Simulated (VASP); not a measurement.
# Ga2AsP (R3m) in VASP: further runs

Runs on Ga2AsP. Level: PBEsol. Tasks: single point.

Everything below comes from runs of VASP 6.6.1. Logs are shortened: lines on timing, memory, paths and dates and some standing lists are left out, and cuts for length are marked.

## 1. Starting point

Symmetry: R3m, No. 160, trigonal system. Conventional cell: a = 3.930 Å, b = 3.930 Å, c = 19.252 Å, α = 90.00°, β = 90.00°, γ = 120.00°. As (site symmetry 3m) is surrounded by 4 Ga at 2.42 to 2.45 Å. Ga (site symmetry 3m) has 1 P at 2.36 Å and 3 As at 2.42 Å as nearest neighbours. Ga (site symmetry 3m) has 3 P at 2.39 Å and 1 As at 2.45 Å as nearest neighbours. P (site symmetry 3m) is surrounded by 4 Ga at 2.36 to 2.39 Å.

The cell comes from a database or a generator and needn't be the stable form of this composition.

## 2. Single point, PBEsol

Input file INCAR:

```
PREC = Accurate ; ENCUT = 460
EDIFF = 1E-6 ; ISMEAR = 0
SIGMA = 0.2 ; LREAL = False
LASPH = True ; NELM = 100
ALGO = Normal ; ISIF = 2
LWAVE = False ; LCHARG = False
GGA = PS ; ADDGRID = False
```

Input file KPOINTS:

```
regular mesh
0
Gamma
  6 6 6
```

Input file POSCAR:

```
Ga2AsP
1.0
    1.9651094380      1.1345564630      6.4172648725
   -1.9651094380      1.1345564630      6.4172648725
    0.0000000000     -2.2691129260      6.4172648725
As Ga P
1 2 1
Direct
    0.8750665300      0.8750665300      0.8750665300
    0.4975089600      0.4975089600      0.4975089600
    0.0024443000      0.0024443000      0.0024443000
    0.3749802200      0.3749802200      0.3749802200
```

Potentials or basis: VASP PAW PBE potentials, release 64 (As, Ga_d, P).

Launch:

```bash
> cat potpaw_PBE.64/As/POTCAR potpaw_PBE.64/Ga_d/POTCAR potpaw_PBE.64/P/POTCAR > POTCAR
> mpirun -np 1 vasp_std > vasp.out
```

OUTCAR:

```text
PREC = Accurate
   ENCUT = 460
   EDIFF = 1E-6
   ISMEAR = 0
   LREAL = False
   LASPH = True
   NELM = 100
   ISIF = 2
   GGA = PS

 Found     32 irreducible k-points:

 Following reciprocal coordinates:
            Coordinates               Weight
  0.000000  0.000000  0.000000      1.000000
  0.166667  0.000000 -0.000000      6.000000
  0.333333  0.000000  0.000000      6.000000
  0.500000  0.000000 -0.000000      3.000000
  0.166667  0.166667 -0.000000      6.000000
  0.333333  0.166667 -0.000000     12.000000
   k-points           NKPTS =     32   k-points in BZ     NKDIM =     32   number of bands    NBANDS=     22
   number of dos      NEDOS =    301   number of ions     NIONS =      4
   total plane-waves  NPLWV = 110592
   dimension x,y,z NGX =    48 NGY =   48 NGZ =   48
   dimension x,y,z NGXF=    96 NGYF=   96 NGZF=   96
   ions per type =               1   2   1
   NGX,Y,Z   is equivalent  to a cutoff of  11.72, 11.72, 11.72 a.u.
   NGXF,Y,Z  is equivalent  to a cutoff of  23.45, 23.45, 23.45 a.u.
 SYSTEM =  unknown system
   PREC   = accura    normal or accurate (medium, high low for compatibility)
   ISTART =      0    job   : 0-new  1-cont  2-samecut
   ICHARG =      2    charge: 1-file 2-atom 10-const
   ISPIN  =      1    spin polarized calculation?
   LNONCOLLINEAR =      F non collinear calculations
   LSORBIT =      F    spin-orbit coupling
   LASPH  =      T    aspherical Exc in radial PAW
   ENCUT  =  460.0 eV  33.81 Ry    5.81 a.u.  11.90 11.90 11.90*2*pi/ulx,y,z
   NELM   =    100;   NELMIN=  2; NELMDL= -5     # of ELM steps
   EDIFF  = 0.1E-05   stopping-criterion for ELM
   LREAL  =      F    real-space projection
   EDIFFG = 0.1E-04   stopping-criterion for IOM
   NSW    =      0    number of steps for IOM
   IBRION =     -1    ionic relax: 0-MD 1-quasi-New 2-CG
   NFREE  =      0    steps in history (QN), initial steepest desc. (CG)
   ISIF   =      2    stress and relaxation
   ISYM   =      2    0-nonsym 1-usesym 2-fastsym
   POTIM  = 0.5000    time-step for ionic-motion
   TEBEG  =    0.0;   TEEND  =   0.0 temperature during run
   PSTRESS=    0.0 pullay stress
   NELECT =      36.0000    total number of electrons
   NUPDOWN=      -1.0000    fix difference up-down
   EMIN   =  10.00;   EMAX   =-10.00  energy-range for DOS
   EFERMI =   0.00;   METHOD = LEGACY
   ISMEAR =     0;   SIGMA  =   0.20  broadening in eV -4-tet -1-fermi 0-gaus
   EFERMI_NEDOS =   21; number of points for ismear=-14 and -15
   IALGO  =     38    algorithm
   IMIX   =      4    mixing-type and parameters
     AMIX     =   0.40;   BMIX     =  1.00
     AMIX_MAG =   1.60;   BMIX_MAG =  1.00
  volume/ion in A,a.u.               =      21.46       144.83
  Fermi-wavevector in a.u.,A,eV,Ry     =   1.225381  2.315633 20.429929  1.501557
  Thomas-Fermi vector in A             =   2.360421
   LORBIT       =      0    0 simple, 1 ext, 2 COOP (PROOUT), +10 PAW based schemes
   GGA     = PS    functional components
   LHFCALC =     F    Hartree Fock is set to
   AEXX    =    0.0000 exact exchange contribution
   IVDW    =     0    specifies the selected vdW correction
   LEPSILON=     F    determine dielectric tensor
   LRPA    =     F    only Hartree local field effects (RPA)
 non-spin polarized calculation
 Gauss-broadening in eV      SIGMA  =   0.20
  energy-cutoff  :      460.00
  volume of cell :       85.84
 maximum number of plane-waves:      1942
   NGX = 23   NGY = 23   NGZ = 23

 number of electron      36.0000000 magnetization

 Free energy of the ion-electron system (eV)
  ---------------------------------------------------
  ext. energy  EPLUGINS =         0.00000000
  ---------------------------------------------------
  free energy    TOTEN  =       -18.95271919 eV

  energy without entropy =      -18.95271188  energy(sigma->0) =      -18.95271553

 E-fermi :   4.7114     XC(G=0):  -9.8811

 val. band max:        4.2312076367   @ k =   0.0000   0.0000   0.0000
 cond. band min:       5.1599095729   @ k =   0.0000   0.0000   0.0000
 fundamental gap:      0.9287019361
 Fermi energy:         4.7113839807

 k-point     1 :       0.0000    0.0000    0.0000
  band No.  band energies     occupation
      1     -10.6406      2.00000
      2     -10.5765      2.00000
      3     -10.5765      2.00000
      4     -10.5050      2.00000
      5     -10.5050      2.00000
      6     -10.4819      2.00000
      7     -10.4327      2.00000
      8     -10.4327      2.00000
      9     -10.3578      2.00000
     10     -10.3578      2.00000
     11      -8.4814      2.00000
     12      -6.5335      2.00000
     13      -2.5346      2.00000
     14       2.9293      2.00000
     15       2.9293      2.00000
     16       4.1273      1.99996
     17       4.2312      1.99931
     18       4.2312      1.99931
     19       5.1599      0.00152
     20       5.4130      0.00000
     21       7.8489      0.00000
     22       7.8494      0.00000

 k-point     2 :       0.1667    0.0000   -0.0000
  band No.  band energies     occupation
      1     -10.6412      2.00000
      2     -10.5866      2.00000
      3     -10.5684      2.00000
      4     -10.5088      2.00000
      5     -10.5026      2.00000
      6     -10.4826      2.00000
      7     -10.4377      2.00000
      8     -10.4255      2.00000
      9     -10.3626      2.00000
     10     -10.3575      2.00000
     11      -8.1689      2.00000
     12      -6.3294      2.00000
     13      -2.3542      2.00000
     14       1.2664      2.00000
     15       1.9814      2.00000
     16       2.5844      2.00000
     17       3.5757      2.00000
     18       3.5777      2.00000
     19       6.4642      0.00000
     20       6.7836      0.00000
     21       7.5893      0.00000
     22       8.5719      0.00000

 k-point     3 :       0.3333    0.0000    0.0000
  band No.  band energies     occupation
      1     -10.6518      2.00000
      2     -10.5997      2.00000
      3     -10.5545      2.00000
      4     -10.5156      2.00000
      5     -10.4959      2.00000
      6     -10.4944      2.00000
      7     -10.4316      2.00000
      8     -10.4129      2.00000
      9     -10.3711      2.00000
     10     -10.3546      2.00000
     11      -7.3140      2.00000
     12      -5.9236      2.00000
     13      -2.2877      2.00000
     14      -0.4902      2.00000
     15       0.1167      2.00000
     16       2.0687      2.00000
     17       2.2859      2.00000
     18       2.6841      2.00000
     19       6.3090      0.00000
     20       6.8319      0.00000
     21       8.0868      0.00000
     22       9.7231      0.00000

 k-point     4 :       0.5000    0.0000   -0.0000
  band No.  band energies     occupation
      1     -10.6606      2.00000
      2     -10.6045      2.00000
      3     -10.5488      2.00000
      4     -10.5196      2.00000
      5     -10.4992      2.00000
      6     -10.4912      2.00000
      7     -10.4262      2.00000
      8     -10.4080      2.00000
      9     -10.3747      2.00000
     10     -10.3515      2.00000
     11      -6.3869      2.00000
     12      -6.0939      2.00000
     13      -2.1650      2.00000
     14      -2.0077      2.00000
     15       0.8055      2.00000
     16       0.9355      2.00000
     17       1.8728      2.00000
     18       2.3214      2.00000
     19       6.1563      0.00000
     20       6.6105      0.00000
     21       8.8646      0.00000
     22       8.9212      0.00000

 k-point     5 :       0.1667    0.1667   -0.0000
  band No.  band energies     occupation
      1     -10.6414      2.00000
      2     -10.5862      2.00000
      3     -10.5688      2.00000
      4     -10.5085      2.00000
      5     -10.5030      2.00000
      6     -10.4829      2.00000
      7     -10.4383      2.00000
      8     -10.4249      2.00000
      9     -10.3626      2.00000
     10     -10.3572      2.00000
     11      -8.1427      2.00000
     12      -6.3962      2.00000
     13      -2.2476      2.00000
     14       1.3665      2.00000
     15       1.7211      2.00000
     16       2.4427      2.00000
     17       3.7576      2.00000
     18       3.8303      2.00000
     19       6.0505      0.00000
     20       6.5871      0.00000
     21       8.4184      0.00000
     22       8.4633      0.00000

 k-point     6 :       0.3333    0.1667   -0.0000
  band No.  band energies     occupation
      1     -10.6469      2.00000
      2     -10.5983      2.00000
      3     -10.5592      2.00000
      4     -10.5125      2.00000
      5     -10.5008      2.00000
      6     -10.4879      2.00000
      7     -10.4347      2.00000
      8     -10.4159      2.00000
      9     -10.3675      2.00000
     10     -10.3569      2.00000
     11      -7.5378      2.00000
     12      -6.1009      2.00000
     13      -2.1019      2.00000
     14      -0.0594      2.00000
     15       0.5593      2.00000
     16       1.7133      2.00000
     17       2.2571      2.00000
     18       3.2508      2.00000
     19       6.9714      0.00000
     20       7.6957      0.00000
     21       8.0843      0.00000
     22       8.5518      0.00000

 [... further k-points ...]

------------------------ aborting loop because EDIFF is reached ----------------------------------------

  FORCE on cell =-STRESS in cart. coord.  units (eV):
  Direction    XX          YY          ZZ          XY          YZ          ZX
  --------------------------------------------------------------------------------------
  -------------------------------------------------------------------------------------
  Total       -0.2037847     -0.2037847     -0.2519084      0.0000000      0.0000000      0.0000000
  in kB       -3.8033659     -3.8033659     -4.7015290      0.0000000      0.0000000      0.0000000
  external PRESSURE =      -4.1027536 kB  Pullay stress =       0.0000000 kB

 VOLUME and BASIS-vectors are now :
 -----------------------------------------------------------------------------
  energy-cutoff  :      460.00
  volume of cell :       85.84
      direct lattice vectors                 reciprocal lattice vectors
     1.965109438  1.134556463  6.417264872     0.254438756  0.146900284  0.051943209
    -1.965109438  1.134556463  6.417264872    -0.254438756  0.146900284  0.051943209
     0.000000000 -2.269112926  6.417264872     0.000000000 -0.293800568  0.051943209

 POSITION                                       TOTAL-FORCE (eV/Angst)
 -----------------------------------------------------------------------------------
      0.00000      0.00000     16.84660         0.000000     -0.000000      0.022549
      0.00000      0.00000      9.57794         0.000000     -0.000000     -0.026401
      0.00000      0.00000      0.04706         0.000000      0.000000      0.024264
      0.00000      0.00000      7.21904         0.000000     -0.000000     -0.020412
 -----------------------------------------------------------------------------------
    total drift:                                0.000000     -0.000000     -0.000155

  FREE ENERGIE OF THE ION-ELECTRON SYSTEM (eV)
  ---------------------------------------------------
  free  energy   TOTEN  =       -18.9527191861 eV

  energy  without entropy=      -18.9527118796  energy(sigma->0) =      -18.95271553
```

Run time: 52 s. Hardware: 1 thread of Intel Xeon 6975P-C (Granite Rapids), shared host; peak memory 0.34 GiB.

The run converged, but some of its settings lie outside the range that counts as converged, so its numbers aren't taken as properties of the crystal.

Results:

- Free energy: -18.9527 eV
- Pressure: -0.4 GPa
- Largest force: 0.026 eV/Å
- Band gap on the k mesh: 0.93 eV, direct

Caveat: the PAW data sets were made with another functional, which shifts forces and pressure a little.

## 3. Single point, PBEsol

INCAR is that of step 2.

KPOINTS is that of step 2.

Input file POSCAR:

```
Ga2AsP
1.0
    1.9651094380      1.1345564630      6.4172648725
   -1.9651094380      1.1345564630      6.4172648725
    0.0000000000     -2.2691129260      6.4172648725
As Ga P
1 2 1
Direct
    0.8878140000      0.8587490000      0.8719230000
    0.5139120000      0.4620610000      0.5269520000
    0.0102050000      0.0016220000      0.0001780000
    0.3712030000      0.3707640000      0.3937200000
```

Potentials or basis: VASP PAW PBE potentials, release 64 (As, Ga_d, P).

Launch:

```bash
> cat potpaw_PBE.64/As/POTCAR potpaw_PBE.64/Ga_d/POTCAR potpaw_PBE.64/P/POTCAR > POTCAR
> mpirun -np 1 vasp_std > vasp.out
```

Run time: 2.6 min. Hardware: 1 thread of Intel Xeon 6975P-C (Granite Rapids), shared host; peak memory 0.43 GiB.

These settings aren't checked as converged: the numbers below hold their error.

What came out:

| Property | Result |
| --- | --- |
| Free energy | -18.8182 eV |
| Pressure | 0.2 GPa |
| Largest force | 1.549 eV/Å |
| Band gap on the k mesh | 0.94 eV, direct |

Caveat: the PAW data sets were made with another functional, which shifts forces and pressure a little.
